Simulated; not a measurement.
InP:

```
In P
1.0
     4.16811    0.00000    0.00000
    -2.08406    3.60969    0.00000
     0.00000    0.00000    6.83999
In P
2 2
Direct
  0.33333 0.66667 0.00020
  0.66667 0.33333 0.50020
  0.33333 0.66667 0.37480
  0.66667 0.33333 0.87480
```

Measurements of this composition are mostly on another form, of space group No. 216.

Base run:

| Quantity | Value |
| --- | --- |
| Program | unnamed code |
| Functional | PBE |
| Potentials or basis | built-in PAW |
| Cutoff | 600 eV |
| Density cutoff | 2400 eV |
| k mesh | 7 × 7 × 4 |
| Occupations | fermi-dirac, width 0.05 eV |
| Spin | no spin polarisation |

Its results: band gap on the k mesh 0.66 eV, direct; pressure 1.7 GPa.

Task: The run is repeated on the same cell with these changes: functional from PBE to BLYP; cutoff from 600 eV to 420 eV (not typed: the program's choice for these potentials). What comes out?

Result: Band gap on the k mesh 0.53 eV, direct; pressure 5.1 GPa.

BLYP binds less tightly than PBE, so the same cell stands under more pressure.

Caveats: spin-orbit coupling is left out, which moves the levels of the heavy elements; odd divisions of the mesh miss points on the zone boundary, where band edges often lie, so the gap on the mesh can be too wide (some runs); the PAW data sets come from PBE, with cores solved anew for the run's functional, which leaves a small shift of forces and pressure (some runs).

Wall times with 4 atoms in the input: PBE single point, 7.9 s; BLYP band structure, 21 s. They ran on 2 threads of Intel Xeon at 2.5 GHz (Skylake/Cascade Lake). Launch command: `dft run input.yaml --threads 2 --pin off --max-ram 5120MiB --backend cpu --events-out ev --progress --plain --runs-dir out`. Each time covers all that its run computed. The hosts were shared, so the times are rough. The program was a development build.
